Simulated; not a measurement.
**Trial inputs on CaF₂**

The reference input for the program (plane-wave DFT with PAW):

```yaml
crystal:
  lattice:
    - [3.749573, 0.0, 0.0]
    - [0.0, 3.749573, 0.0]
    - [0.0, 0.0, 3.022894]
  atoms:
    - { symbol: Ca, position: [0.0, 0.0, 0.5] }
    - { symbol: F, position: [0.0, 0.5, 0.0] }
    - { symbol: F, position: [0.5, 0.0, 0.0] }
basis:
  ecutwfc: 420
kpoints:
  mp_grid: { grid: [4, 4, 6] }
hamiltonian:
  xc: pbe
scf:
  occupations: { method: gaussian, width: 0.1 }
output:
  forces: true
  stress: true
  eigenvalues: true
```

Command:

```bash
dft run input.yaml --threads 1 --pin off --max-ram 1331MiB --backend cpu --events-out ev --progress --plain --runs-dir out
```

The run converges in 7 SCF iterations on 24 irreducible k-points: pressure -0.18 GPa, gap on the sampled k-points 5.16 eV.

These settings were drawn at random to show what each does; none of the numbers is a converged property of the crystal. Each trial's input is given as a difference from the reference's; energies are extrapolated to zero smearing where there is one, and pressure is positive in compression. Charged cells sit in a uniform background, and their pressures hang on that convention.

**Question.** Trial 1:

```diff
 kpoints:
-  mp_grid: { grid: [4, 4, 6] }
+  mp_grid: { grid: [1, 1, 6] }
 hamiltonian:
+  hubbard: { sites: [{ species: Xx, l: d, u_eff: 4.0 }] }
 scf:
+  max_iter: 74
```

What happens?

**Answer.** The program refuses the input:

```text
Error: YAML parse error: error: line 16 column 12: hamiltonian.hubbard: `Xx` is not an element symbol (H … Og, case-exact)
```

Next try, with these keys changed back:

```diff
 hamiltonian:
-  hubbard: { sites: [{ species: Xx, l: d, u_eff: 4.0 }] }
```

The run converges in 6 SCF iterations on 4 irreducible k-points: energy 158 meV per atom above the reference, pressure 0.19 GPa, gap on the sampled k-points 5.55 eV.

**Question.** Trial 2:

```diff
 kpoints:
-  mp_grid: { grid: [4, 4, 6] }
+  mp_grid: { grid: [1, 4, 6] }
+accuracy: high
```

What does the program give?

**Answer.** The run converges in 9 SCF iterations on 12 irreducible k-points: energy 15.3 meV per atom above the reference, pressure -1.03 GPa, gap on the sampled k-points 5.65 eV. It warns that the mesh lowers the symmetry.

**Question.** Trial 3:

```diff
+total_charge: -1
```

How does this run end?

**Answer.** The run converges in 9 SCF iterations on 24 irreducible k-points: pressure -9.17 GPa (with the neutralising background of the charged cell), no gap.

**Question.** Trial 4:

```diff
 hamiltonian:
+  dispersion: d4
 scf:
+  max_iter: 81
+relax:
+  adjacent_minimum: "off"
+  constraints: [{ sites: [0, 1, 2] }]
```

What happens?

**Answer.** The program refuses the input:

```text
Error: invalid value for `relax.constraints`: every degree of freedom is frozen — there is nothing to relax (a `cell:` block would make this a fixed-fractional-coordinate cell relaxation)
```

Next try, with these keys changed back:

```diff
-relax:
-  adjacent_minimum: "off"
-  constraints: [{ sites: [0, 1, 2] }]
```

The run converges in 7 SCF iterations on 24 irreducible k-points: pressure -1.35 GPa, gap on the sampled k-points 5.16 eV.

**Question.** Trial 5 (volume scaled):

```diff
 crystal:
   lattice:
-    - [3.749573, 0.0, 0.0]
-    - [0.0, 3.749573, 0.0]
-    - [0.0, 0.0, 3.022894]
+    - [3.9510309694, 0.0, 0.0]
+    - [0.0, 3.9510309694, 0.0]
+    - [0.0, 0.0, 3.1853087835]
 kpoints:
+  band_path: { path: [[0, 0, 0], [0.5, 0, 0], [0.5, 0.5, 0.5]], npoints: 4 }
 hamiltonian:
-  xc: pbe
+  xc: revpbe
+  dispersion: d3bj
 scf:
+  algorithm: density_mixing
+  max_iter: 62
```

What does the program give?

**Answer.** The run converges in 6 SCF iterations on 24 irreducible k-points: pressure -8.44 GPa, gap on the sampled k-points 5.17 eV.

**Question.** Trial 6:

```diff
 hamiltonian:
-  xc: pbe
+  xc: pbesol
 scf:
-  occupations: { method: gaussian, width: 0.1 }
+  occupations: { method: tetrahedron_uncorrected }
+  max_iter: 80
+  convergence: { dr2_threshold: "1e-9 eV" }
```

How does this run end?

**Answer.** The run converges in 7 SCF iterations on 24 irreducible k-points: pressure -3.89 GPa, gap on the sampled k-points 5.04 eV. It warns that the printed bands weren't solved further after the SCF; that the SCF threshold is loose for the stress.

**Question.** Trial 7:

```diff
 kpoints:
-  mp_grid: { grid: [4, 4, 6] }
+  mp_grid: { grid: [1, 3, 7] }
 hamiltonian:
-  xc: pbe
+  xc: pw92
 output:
+  bader: true
```

What does the program give?

**Answer.** The run converges in 7 SCF iterations on 8 irreducible k-points: pressure -8.99 GPa, gap on the sampled k-points 5.40 eV. It warns that the mesh lowers the symmetry.

**Question.** Trial 8:

```diff
 hamiltonian:
-  xc: pbe
+  xc: blyp
+  dispersion: none
```

What does the program give?

**Answer.** The run converges in 7 SCF iterations on 24 irreducible k-points: pressure 1.49 GPa, gap on the sampled k-points 5.22 eV.

Run times: 9 of the runs behind this (inputs of 3 atoms) took 1 to 31 s of wall time each (median 2.5 s), on one thread (processor not recorded). For example: PBE single point (4 runs), 1 to 2.9 s each; PBEsol single point, 2.5 s; BLYP single point, 2.5 s; PBE+D4 single point, 2.6 s; revPBE+D3(BJ) single point, 3.6 s. Each time covers all that its run computed. The program was a development build.
